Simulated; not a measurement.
**Ga₂O₃: from supercell energies to defect levels (H interstitial)**

These are results of DFT PBE, scalar-relativistic, plane waves, PAW, not measurements. Settings: 420 eV cutoff, 2×2×2 k-mesh, shifted by half a step, Gaussian smearing of 0.01 eV, collinear spin in charge 0 alone.

Host crystal, relaxed:

```cif
data_structure
_symmetry_space_group_name_H-M 'P 1'
_symmetry_Int_Tables_number 1
_cell_length_a 5.3987
_cell_length_b 5.3987
_cell_length_c 5.3987
_cell_angle_alpha 55.862
_cell_angle_beta 55.862
_cell_angle_gamma 55.862
_cell_volume 100.59
loop_
_atom_site_label
_atom_site_type_symbol
_atom_site_fract_x
_atom_site_fract_y
_atom_site_fract_z
_atom_site_occupancy
Ga1 Ga 0.85584 0.85584 0.85584 1
Ga2 Ga 0.64416 0.64416 0.64416 1
Ga3 Ga 0.14416 0.14416 0.14416 1
Ga4 Ga 0.35584 0.35584 0.35584 1
O1 O 0.75000 0.44687 0.05313 1
O2 O 0.44687 0.05313 0.75000 1
O3 O 0.05313 0.75000 0.44687 1
O4 O 0.25000 0.55313 0.94687 1
O5 O 0.94687 0.25000 0.55313 1
O6 O 0.55313 0.94687 0.25000 1
```

The H interstitial was set at (0.042, 0.375, 0.708) of the host cell, in a supercell of 40 sites (402 Å³), relaxed at fixed cell in each charge q. In charges +1, 0, -1 some atom moved by up to 1.8 Å, so the relaxed defect can differ in kind from the start: near the site, 1 Ga at 1.71 Å, 3 O at 1.71 Å, 1 Ga at 1.90 Å, 1 O at 1.92 Å became 1 O at 1.00 Å (charge +1); 2 Ga at 1.97 Å, 3 O at 2.15 Å, 3 O at 2.16 Å (charge 0); 2 Ga at 1.70 Å, 6 O at 2.25 Å (charge -1). The host's Kohn–Sham gap is 2.40 eV and its static dielectric constant 16.4 (mean). For each charge: the supercell's free energy over the neutral one with q electrons exchanged at the valence band top, F(q) − F(0) + qE_v; the image-charge term; and the term that aligns the potential far from the defect with the host's.

```
 q F(q) − F(0) + qE_v (eV) image charge (eV) alignment (eV)
+1                   -4.812              0.172           0.004
 0                    0.000              0.000           0.000
-1                    2.498              0.172          -0.097
```

Add the terms and find the levels between neighbouring charges, ε(q/q′) = [A(q′) − A(q)]/(q − q′), with and without the two corrections.

A(q): -4.636 eV for +1, 0.000 eV for 0, 2.574 eV for -1.
| level | corrected (eV over E_v) | uncorrected (eV) |
| --- | --- | --- |
| (+1/0) | 4.64 | 4.81 |
| (0/-1) | 2.57 | 2.50 |

As a check, a point charge in a simple cubic cell of this volume has q²αe²/(2εL) = 0.169 q² eV (e² = 14.40 eV Å, α = 2.837, L = 7.38 Å); the shape of the real cell and the anisotropy of ε can change it somewhat. The term grows as q², so it pushes donor levels down and acceptor levels up. The program doubts the alignment for q = -1, so levels beside it are uncertain by about that term.

Which of these charges is lowest with the Fermi level at the valence band top, at mid-gap and at the conduction band bottom?

The line A(q) + qE_F that lies lowest gives the charge: +1 at E_F = 0.00 eV, +1 at E_F = 1.20 eV, +1 at E_F = 2.40 eV. The level (+1/0) lies above (0/-1), so charge 0 is never the lowest: a negative-U pattern, with a direct (+1/-1) level at 3.60 eV, outside this gap. (+1/0) and (0/-1) fall outside this Kohn–Sham gap, so the change of charge isn't reached within it; the real gap is usually wider and may hold a localised level, while a level that comes from a carrier in the host's bands only marks the band edge and moves with it. Charges beyond those computed could lie lower near the band edges.

The neutral defect forms at 3.12 eV with atoms taken from and returned to the elements. What are the formation energies at those three Fermi levels, and what share of sites would hold the defect at 1200 K with E_F at mid-gap, if the host still stood at that temperature?

E_f = E_f(0) + A(q) + qE_F = -1.52, -0.32, 0.88 eV. With E_f this low the dilute formula fails: the defect would form in large numbers and pin the Fermi level, or these chemical potentials lie outside the host's range of stability. This is the H-rich limit; a poorer supply of H, or a competing compound of it, raises E_f. The small cell and the narrow Kohn–Sham gap leave errors of tenths of an eV or more.

This form isn't the usual stable structure of the compound.

Time and hardware: 7 of the runs behind this (inputs of 2 to 41 atoms) took 3.1 s to 5.2 min of wall time each (median 39 s), on 1 to 4 threads of Arm Neoverse V2 or Intel Xeon Platinum 8488C (Sapphire Rapids), where recorded. For example: PBE single point (40 atoms), 3.1 s on 4 threads; PBE relaxation (3 runs, 41 atoms), 79 s to 5.2 min each on 4 threads. Launch command of the longest: `dft run input.yaml --threads 4 --pin off --max-ram 10240MiB --backend cpu --events-out ev --progress --plain --runs-dir out`. This isn't a like-for-like benchmark. Some machines were shared, and the program was a development build.
